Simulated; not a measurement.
The system is CsH.

```
Cs H
1.0
     0.00000    3.18800    3.18800
     3.18800    0.00000    3.18800
     3.18800    3.18800    0.00000
Cs H
1 1
Direct
  0.00000 0.00000 0.00000
  0.50000 0.50000 0.50000
```

Program: an electronic-structure code. Alike in all runs: task band structure; potentials or basis all-electron LAPW, scalar-relativistic; no spin polarisation; cell as given; k mesh 7 × 7 × 7; smearing fermi-dirac 0.05 eV; basis error allowed 0.001 eV/atom.

Q: Order these runs on this cell by their band gap on the k mesh, lowest first.
A. level LDA; cutoff (eV) 98
B. level PBEsol; cutoff (eV) 99
C. level r2SCAN; cutoff (eV) 100
D. level PBE; cutoff (eV) 100

A: A (2.23 eV), B (2.41 eV), D (2.57 eV), C (2.91 eV).

Caveats: spin-orbit coupling is left out, which moves the levels of the heavy elements; the mesh misses the band edges, which the band path finds closer together.

Time and hardware: 4 timed runs behind this (inputs of 2 atoms) took 3.5 to 4.8 s of wall time each, on one thread of Arm Neoverse V2. The hosts were shared, and the program was a development build.
